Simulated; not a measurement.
**In2S3: response properties**

This session takes In2S3 and sets out to read the electric field gradients at the nuclei.

Method: DFT PBEsol, scalar-relativistic, plane waves, PAW.

2 further runs of the same task are left out: 1 that didn't finish, 1 set aside as unsound or not needed.

## (1) The system as given

It takes space group R-3c (No. 167, trigonal). Conventional cell: a = 6.574 Å, b = 6.574 Å, c = 17.608 Å, α = 90.00°, β = 90.00°, γ = 120.00°. In (site symmetry 3) is surrounded by 6 S at 2.56 to 2.69 Å. S (site symmetry 2) is surrounded by 4 In at 2.56 to 2.69 Å.

As a file:

```xyz
10
Lattice="3.2868 1.8976 5.8692 -3.2868 1.8976 5.8692 0.0000 -3.7952 5.8692" Properties=species:S:1:pos:R:3 pbc="T T T"
In    0.0000    0.0000    6.2569
In    0.0000    0.0000    2.5470
In    0.0000    0.0000   11.3508
In    0.0000    0.0000   15.0607
S    -1.3332    1.8976   10.2711
S    -0.9768   -2.1034   10.2711
S     2.3100    0.2058   10.2711
S     1.3332   -1.8976    7.3365
S     0.9768    2.1034    7.3365
S    -2.3100   -0.2058    7.3365
```

This cell was relaxed beforehand with the same method: volume 21.96 Å³/atom, gap on the mesh 0.45 eV.

## (2) Electric field gradients at the nuclei

input.yaml

```yaml
crystal:
  lattice:
    - [3.2867568571, 1.8976099562, 5.8692076508]
    - [-3.2867568571, 1.8976099562, 5.8692076508]
    - [0.0, -3.7952199125, 5.8692076508]
  atoms:
    - { symbol: In, position: [0.3553489718, 0.3553489718, 0.3553489718] }
    - { symbol: In, position: [0.1446510282, 0.1446510282, 0.1446510282] }
    - { symbol: In, position: [0.6446510282, 0.6446510282, 0.6446510282] }
    - { symbol: In, position: [0.8553489718, 0.8553489718, 0.8553489718] }
    - { symbol: S, position: [0.54718729, 0.95281271, 0.25] }
    - { symbol: S, position: [0.25, 0.54718729, 0.95281271] }
    - { symbol: S, position: [0.95281271, 0.25, 0.54718729] }
    - { symbol: S, position: [0.45281271, 0.04718729, 0.75] }
    - { symbol: S, position: [0.75, 0.45281271, 0.04718729] }
    - { symbol: S, position: [0.04718729, 0.75, 0.45281271] }
basis:
  ecutwfc: 420
kpoints:
  mp_grid: { grid: [6, 6, 6] }
hamiltonian:
  xc: pbesol
scf:
  occupations: { method: fixed }
output:
  forces: true
  stress: true
  eigenvalues: true
  efg: {}
checkpoint:
  read: start.run
  write: ck
  compress: false
  write_wavefunctions: false
  write_every: 100000
```

On the command line:

```sh
$ dft run input.yaml --threads 2 --pin off --max-ram 7168MiB --backend cpu --events-out ev --progress --plain --runs-dir out
```

Output:

```text
Warning: RAYON_NUM_THREADS=2 ignored (pool sized by the plan → 2); use --threads N
In: output.efg is read without spin–orbit coupling, which moves field gradients at and beside such atoms by some per cent and up to a factor of two; PAW files take it under magnetization.noncollinear and magnetization.spin_orbit
Engine: dft, aarch64-unknown-linux-gnu
Pseudopotentials: kind: paw
Pseudopotential: In, paw, valence charge 13, recommended cutoff 420 eV (normal), In.paw
Pseudopotential: S, paw, valence charge 6, recommended cutoff 420 eV (normal), S.paw
Functional definition: PBEsol
  exchange = pbesol_x
  correlation = pbesol_c
Crystal: 10 atoms, lattice volume = 219.637 Å³
Basis set: ecut = 420 eV, 4249 PW (Γ), exchange–correlation on 96×96×96 points (8 copies of the dense FFT grid, shifted against one another)
Bands: 54, of which v1, the nominal top of the filled ones, is band 44 counted from 1 (43 counted from 0)
Symmetry: 12 space group operations
Space group: R-3c (ITA 167), of the structure as read, at distance tolerance 6.0e-5 Å
k-points: 32 of 216
Non-local potential: In, projectors of the file, l = 0: 2, l = 1: 2, l = 2: 2, l = 3: 2
Non-local potential: S, projectors of the file, l = 0: 2, l = 1: 2, l = 2: 2
PAW form: soft (Blöchl's): semilocal exchange-correlation on the pseudo side does not see the compensation charge
PAW frozen core: In, regenerated for the run's functional, and the local potential with it (the file was generated under x = pbe(κ = 0.804, μ = 0.2195149727645171), c = pbe(β = 0.06672455060314922))
PAW frozen core: S, regenerated for the run's functional, and the local potential with it (the file was generated under x = pbe(κ = 0.804, μ = 0.2195149727645171), c = pbe(β = 0.06672455060314922))
PAW one-centre angular grid: In, 590 points (default); XC on 64 Gauss nodes
PAW one-centre angular grid: S, 110 points (default); XC on 64 Gauss nodes
Initial density: read from a saved state, or passed on in memory by an earlier SCF of this step, an earlier step, the calling program or the single point that the run made first
Initial wavefunctions: pseudopotential atomic-orbital guess
Functional: x = pbesol(κ = 0.804, μ = 0.12345679012345678), c = pbesol(β = 0.046)
iter 1 solved again at ethr=2.53e-8 eV; its pass at ethr=3.10e-3 eV (dr2=2.22e-5 eV) is discarded
SCF iter   1: F=—  HF=-27416.751965 eV  |F-HF|=—  |Δ(HF+E_count)|=         —  Δρ=2.11e-7  dr2=4.28e-11  ethr=2.53e-8  ⟨swp⟩=3.4  Hψ=10522  notcnv=0  defer=255
eigensolver tolerance schedule: the retry pair's looser diagonalisation over-reported the residual by 520038.87 of it (diagonalisation noise at an unbounded share of the residual, at the tolerance the schedule requests for it); recorded, not acted on — ethr = c·dr2/N_el stays at c = 1.0e-1
preconditioner: auto → Resta (q_TF=auto, 2.343 Å⁻¹)  ε∞=4.1  [insulator: Δε(μ)=0.448 eV  Ē_g=13.262 eV  n_scr=58 (ndim 8)  ℏωp=23.5 eV  f_vac=0.017  ε∞_Penn≈4.1]
SCF iter   2: F=-27416.751965 eV  HF=-27416.751965 eV  |F-HF|=0.00e0  |Δ(HF+E_count)|=   1.46e-8  Δρ=9.48e-8  dr2=9.19e-12  ethr=1.00e-12  ⟨swp⟩=13.6  Hψ=9988  notcnv=0
SCF 1 converged in 2 iterations: F = -27416.751965 eV  dr2 = 9.19e-12
SCF converged after 2 iterations
Free energy (F): -27416.751965 eV
Harris-Foulkes:  -27416.751965 eV  (|F-HF|=0.00e0)
Internal energy: -27416.751965 eV  (E = F + TS)
E sigma→0 (E₀):  -27416.751965 eV
Fermi energy:    6.937757 eV
--- Per-component energies (eV) ---
  E_band       = -164.274890
  E_kinetic    = 1616.271463
  E_local      = -5769.016724  (includes V_loc(G=0)·N_el)
  E_nonlocal   = 1653.394528
  E_hartree    = 2257.153702
  E_xc         = -1426.852591
  E_vxc        = -919.715585  (∫ρ·V_xc dr)
  E_paw        = -19853.523608  (= ΣΔE_a)
  E_vpaw       = -1259.516005  (= ΣTr[D̂ρ^β])
  E_aug_tail   = 0.000112  (compensation charges beyond the density's cutoff)
  E_ewald      = -5895.494153
  E_core_change = 1.315306  (= ΣΔE_core)
  E_smearing   = -0.000000  (= −TS)
  E_closure    = -0.000000  (closes the sum)
  Σ components = -27416.751965   (vs F -27416.751965, Δ=0.00e0)
--- Forces (eV/Å), atoms counted from 1 ---
  atom   1  In     0.00000000    -0.00000000     0.00022395
  atom   2  In     0.00000000     0.00000000    -0.00022395
  atom   3  In    -0.00000000     0.00000000    -0.00022395
  atom   4  In    -0.00000000    -0.00000000     0.00022395
  atom   5  S      0.00010274    -0.00000000    -0.00000000
  atom   6  S     -0.00005137     0.00008898     0.00000000
  atom   7  S     -0.00005137    -0.00008898    -0.00000000
  atom   8  S     -0.00010274     0.00000000    -0.00000000
  atom   9  S      0.00005137    -0.00008898    -0.00000000
  atom  10  S      0.00005137     0.00008898     0.00000000
  max |Σ_I F_I| component: 3.36e-17 eV/Å
--- Stress (GPa, compression-positive) ---
       -0.001551       0.000000      -0.000000
        0.000000      -0.001551      -0.000000
        0.000000      -0.000000      -0.001028
  P = ⅓ Tr σ = -0.0014 GPa (-0.014 kbar)
--- PAW observables at the nuclei: V_zz in 10²¹ V/m², potentials from the cell's mean, atoms counted from 1 ---
  atom   1  In V_zz =    +2.832248   η = 0.0000   by run symmetry: allowed
            electrostatic potential = -7936.721322 V   contact ρ = none
  atom   2  In V_zz =    +2.832248   η = 0.0000   by run symmetry: allowed
            electrostatic potential = -7936.721322 V   contact ρ = none
  atom   3  In V_zz =    +2.832248   η = 0.0000   by run symmetry: allowed
            electrostatic potential = -7936.721322 V   contact ρ = none
  atom   4  In V_zz =    +2.832248   η = 0.0000   by run symmetry: allowed
            electrostatic potential = -7936.721322 V   contact ρ = none
  atom   5  S  V_zz =    -5.418721   η = 0.6570   by run symmetry: allowed
            electrostatic potential = -1634.862734 V   contact ρ = none
  atom   6  S  V_zz =    -5.418721   η = 0.6570   by run symmetry: allowed
            electrostatic potential = -1634.862734 V   contact ρ = none
  atom   7  S  V_zz =    -5.418721   η = 0.6570   by run symmetry: allowed
            electrostatic potential = -1634.862734 V   contact ρ = none
  atom   8  S  V_zz =    -5.418721   η = 0.6570   by run symmetry: allowed
            electrostatic potential = -1634.862734 V   contact ρ = none
  atom   9  S  V_zz =    -5.418721   η = 0.6570   by run symmetry: allowed
            electrostatic potential = -1634.862734 V   contact ρ = none
  atom  10  S  V_zz =    -5.418721   η = 0.6570   by run symmetry: allowed
            electrostatic potential = -1634.862734 V   contact ρ = none
--- Band table (eV; the first three rows and the last of 32) ---
  k-point 0: bands = ["-7.1854", "-7.1854", "-6.9489", "-6.9489", "-6.7885", "-6.7885", "-6.7842", "-6.7550", "-6.7550", "-6.7131", "-6.6445", "-6.6445", "-6.6403", "-6.6403", "-6.6394", "-6.6334", "-6.6334", "-6.5994", "-6.5994", "-6.5897", "-6.2988", "-4.5616", "-4.2656", "-4.2656", "-3.5608", "-3.5608", "0.3594", "0.7149", "2.4497", "2.5749", "2.5749", "3.1920", "3.8081", "3.8081", "4.1752", "5.9626", "5.9626", "6.2956", "6.3259", "6.3259", "6.6526", "6.6526", "6.7045", "6.7045", "7.3862", "9.3183", "9.7596", "11.8480", "11.8480", "11.8995", "11.9897", "11.9897", "13.0397", "13.2706"]
  k-point 1: bands = ["-7.1845", "-7.1693", "-6.9614", "-6.9395", "-6.8751", "-6.7869", "-6.7552", "-6.7496", "-6.7321", "-6.7107", "-6.6555", "-6.6518", "-6.6458", "-6.6453", "-6.6358", "-6.6247", "-6.6204", "-6.6069", "-6.5982", "-6.5938", "-6.1898", "-4.5663", "-4.3387", "-4.2678", "-3.6720", "-3.5963", "0.4989", "0.8280", "1.8368", "2.8488", "2.9980", "3.4412", "3.7533", "4.2174", "4.5577", "5.0276", "5.7893", "5.8062", "6.1853", "6.2940", "6.3464", "6.4865", "6.7490", "6.8267", "8.3517", "9.2838", "10.0893", "11.2233", "11.6365", "11.6494", "12.3726", "12.4313", "13.0241", "13.2879"]
  k-point 2: bands = ["-7.1612", "-7.1250", "-7.0027", "-6.9949", "-6.8979", "-6.8045", "-6.7516", "-6.7450", "-6.7099", "-6.7054", "-6.6638", "-6.6623", "-6.6514", "-6.6511", "-6.6329", "-6.6183", "-6.6151", "-6.6098", "-6.5946", "-6.5937", "-5.8803", "-4.9107", "-4.2362", "-4.2091", "-3.8953", "-3.7233", "0.7892", "1.2484", "1.3651", "2.8580", "3.4352", "3.8288", "4.0505", "4.4040", "4.8810", "4.9912", "5.0600", "5.3753", "5.9768", "6.0228", "6.1510", "6.1994", "6.7165", "6.8497", "9.1594", "9.3850", "9.7513", "10.6371", "11.7756", "11.8599", "12.4786", "12.5271", "12.8923", "13.2156"]
  k-point 31: bands = ["-7.0846", "-7.0846", "-7.0846", "-7.0846", "-6.7596", "-6.7596", "-6.7596", "-6.7596", "-6.7333", "-6.7333", "-6.6653", "-6.6653", "-6.6485", "-6.6485", "-6.6485", "-6.6485", "-6.6073", "-6.6073", "-6.6073", "-6.6073", "-5.5458", "-5.5458", "-3.9459", "-3.9459", "-3.9459", "-3.9459", "1.0946", "1.0946", "2.5833", "2.5833", "3.5926", "3.5926", "3.5926", "3.5926", "4.6454", "4.6454", "5.4544", "5.4544", "5.4544", "5.4544", "6.6382", "6.6382", "6.6382", "6.6382", "9.0883", "9.0883", "10.3556", "10.3556", "12.1435", "12.1435", "13.1979", "13.1979", "13.1979", "13.1979"]
```

Wall time 11 s (2 threads of Arm Neoverse V1, shared host); peak memory 0.64 GiB.

One row a distinct site:

```tsv
atom	V_zz (10²¹ V/m²)	η
In1	2.83	0.00
S5	-5.42	0.66
```

## (3) Summary of results

```
             quantity                 value
largest V_zz, in size  5.42 ×10²¹ V/m² at S
```

**Reading.** The largest field gradient is at S5 (-5.42 ×10²¹ V/m²); where the nucleus has a quadrupole moment, the product sets the coupling seen in NMR or NQR. η reaches 0.66, at a site without such an axis as would force it to zero. Spin-orbit coupling is left out, which matters for gradients at heavy nuclei.
